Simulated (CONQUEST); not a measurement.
Input of a CONQUEST 1.3 run:

Contents of Conquest_input:

```
IO.Title HfS2
IO.Coordinates coords.dat
IO.FractionalAtomicCoords T
IO.Iprint 2
IO.Iprint_init 1
General.NumberOfSpecies 2
General.PseudopotentialType hamann
AtomMove.TypeOfRun static
AtomMove.FullStress T
Grid.GridCutoff 120
DM.SolutionMethod diagon
Diag.MPMesh T
Diag.GammaCentred T
Diag.MPMeshX 7
Diag.MPMeshY 5
Diag.MPMeshZ 4
Diag.kT 0.00183747
minE.SCTolerance 1e-6
SC.MaxIters 100
IO.AtomChargeOutput T
IO.DumpChargeDensity T
IO.DumpESPot T
%block ChemicalSpeciesLabel
1 178.490 Hf
2 32.070 S
%endblock
```

The input coords.dat:

```
    6.8779684858     0.0000000000     0.0000000000
    0.0000000000    11.4433545989     0.0000000000
    0.0000000000     0.0000000000    11.9129908698
6
  0.0000000000   0.0000000000   0.0000000000 1 T T T
  0.5000000000   0.0000000000   0.5000000000 1 T T T
  0.0000000000   0.2360479500   0.6666666670 2 T T T
  0.5000000000   0.2360479500   0.1666666670 2 T T T
  0.0000000000   0.7639520500   0.3333333330 2 T T T
  0.5000000000   0.7639520500   0.8333333330 2 T T T
```

Potentials or basis: PseudoDojo NC PBEsol, DZP, grid cutoff 120 Ha.

The run is started by

```console
$ OMP_NUM_THREADS=1 Conquest
```

Task: Predict the largest force.

Result: 0.101 eV/Å.

Task: Predict the Mulliken charges.

Result: Hf +1.06; S -0.53 e.

Task: Estimate the pressure.

Result: -1.7 GPa.

Task: Estimate the band gap on the k mesh.

Result: 0.99 eV.

Forces on the atoms (eV/Å):
```
Hf   0.000  0.000  0.000
Hf   0.000  0.000  0.000
S    0.000  0.101 -0.006
S    0.000  0.101 -0.006
S    0.000 -0.101  0.006
S    0.000 -0.101  0.006
```

Caveat: the box holds several primitive cells, so bands are folded and the points are those of the box's own zone; spin-orbit coupling is left out, which moves the levels of the heavy elements; an odd mesh through Γ misses points on the zone boundary, where band edges often lie; this functional lacks dispersion, which binds the layers, so the pressure and a relaxed spacing across them are unreliable; the basis of atomic orbitals isn't converged, which shifts pressures, moduli and gaps.

The gap isn't set beside the measured one, since this odd mesh misses points on the zone boundary.

Cost: a run of the PBEsol single point behind this took 1.7 min of wall time on one thread of Intel Xeon Platinum 8259CL (Skylake/Cascade Lake). The host was shared with other jobs, which can slow a run.
